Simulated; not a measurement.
## LaSe in the rocksalt structure: a workflow

**What was measured.** A cell as deposited of cubic LaSe (space group Fm-3m), temperature not stated, from the Crystallography Open Database (1969), has a = 6.044 Å and 27.60 Å³/atom.

Computed with an electronic-structure code (plane waves, PAW, 420 eV cutoff): PBE, scalar-relativistic, no spin polarisation, 10×10×10 k-mesh, Gaussian smearing of 0.05 eV. The datasets are the program's generated set soft_2.

The start was a prototype's sites filled with these elements; the Crystallography Open Database holds the compound in this structure.

Starting cell, 1 % over the database's volume:

```
CELL_PARAMETERS angstrom
0.00000 3.03405 3.03405
3.03405 0.00000 3.03405
3.03405 3.03405 0.00000
ATOMIC_POSITIONS crystal
La 0.50000 0.50000 0.50000
Se 0.00000 0.00000 0.00000
```

The first steps of the search for zero pressure:

```tsv
run	level	k-mesh	kind	V (Å³/atom)	P (GPa)	gap on the mesh (eV)
1	PBE	10×10×10	fixed cell	27.93	1.3	metal
```

(1) At which volume does PBE reach zero pressure?

Answer:

(1) 28.46 Å³/atom, about 1.9 % over the start.

The steps that followed:

```tsv
run	level	k-mesh	kind	V (Å³/atom)	P (GPa)	E − E(final) (meV/atom)	gap on the mesh (eV)
2	PBE	10×10×10	fixed cell	28.18	0.7	0.6	metal
3	PBE	10×10×10	fixed cell	28.46	0.0	0.0	metal
```

The cell is relaxed to zero pressure at this level.

The final structure (symmetry read at 0.01 Å). It takes space group Fm-3m (No. 225, cubic). The conventional cell has a = 6.106 Å, b = 6.106 Å, c = 6.106 Å, α = 90.00°, β = 90.00°, γ = 90.00°. La (site symmetry m-3m) has 6 Se at 3.05 Å as nearest neighbours. Se (site symmetry m-3m) has 6 La at 3.05 Å as nearest neighbours. (Shells end 15 % past the nearest neighbour.)

At the final geometry the gap, band path included, is zero (metallic). The equation of state gives B0 = 69 GPa and B0′ = 4.6. Against the elements' standard states, run alike and uncorrected, the formation energy is -1.99 eV/atom. 

**Why it comes out so.**

The calculation's cell holds 27 valence electrons, an odd number. Without magnetic order each band takes two, so one stays part-filled and the crystal must be a metal. (Only strong correlation, outside this picture, could make a Mott insulator of it.) A formal count (La³⁺, Se²⁻) leaves 1 electron a formula unit beyond the anions' closed shells. It goes into the bands above the anion p states, which fits the metal found.

**Against experiment.** PBE gives 6.106 Å and 28.46 Å³/atom, +3.1 % in volume (+1.0 % in length) from the database's cell. PBE usually overestimates volumes by a few per cent.

No spin–orbit coupling, a notable omission for heavy elements. Spin polarisation wasn't tried.

Timing: 11 of the runs behind this (PBE single point; inputs of 2 atoms) took 2.6 to 15 s of wall time each (median 2.8 s), on 2 threads of Arm Neoverse N1. Launch command: `dft run input.yaml --threads 2 --pin off --max-ram 3072MiB --backend cpu --events-out ev --progress --plain --runs-dir out`. The hosts were shared, and the program was a development build.
